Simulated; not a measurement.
# Equilibrium volume of MgO by functional

```
CELL_PARAMETERS angstrom
0.00000 2.13515 2.13515
2.13515 0.00000 2.13515
2.13515 2.13515 0.00000
ATOMIC_POSITIONS crystal
Mg 0.00000 0.00000 0.00000
O 0.50000 0.50000 0.50000
```

The cell is a measured one (Crystallography Open Database entry 9006462); the temperature and pressure of the measurement aren't taken into account, and nothing was relaxed. It was measured hot, at 1305 K.

All-electron LAPW, scalar-relativistic.

Numerical set-up: a Γ-centred 11×11×11 k mesh, Fermi–Dirac smearing of 0.01 eV, basis error target 1 meV/atom, no spin polarisation.

With PBE, a Birch–Murnaghan fit over five volumes gives V0 = 9.63 Å³/atom, B0 = 148.9 GPa and B0′ = 4.09. At the listed cell (9.73 Å³/atom) the functionals give these pressures:

```csv
functional,P (GPa)
PBE,-1.63
LDA,-11.39
PBEsol,-5.69
r²SCAN,-7.13
```

Task: Taking the stiffness at this cell, B = B0 + B0′P = 142.3 GPa, to hold for all functionals, estimate each one's zero-pressure volume for this shape.

Result: Murnaghan's form from the cell, V0 = V (1 − B0′P/B)^(−1/B0′), gives LDA 9.08, PBEsol 9.38, r²SCAN 9.30 Å³/atom, against 9.63 for PBE; in length, LDA -1.9 %, PBEsol -0.9 %, r²SCAN -1.1 % from PBE. Each functional's own stiffness differs, by 20 to 30 % at times, and the shifts of volume are uncertain by as much.

Cost: 8 timed runs behind this (inputs of 2 atoms) took 4.9 to 9.3 s of wall time each (median 6.4 s), on one thread of Arm Neoverse V1 (where recorded). Launch command of the longest: `dft run input.yaml --threads 1 --pin off --max-ram 2048MiB --backend cpu --events-out ev --progress --plain --runs-dir out`. Some hosts were shared, and the program was a development build.
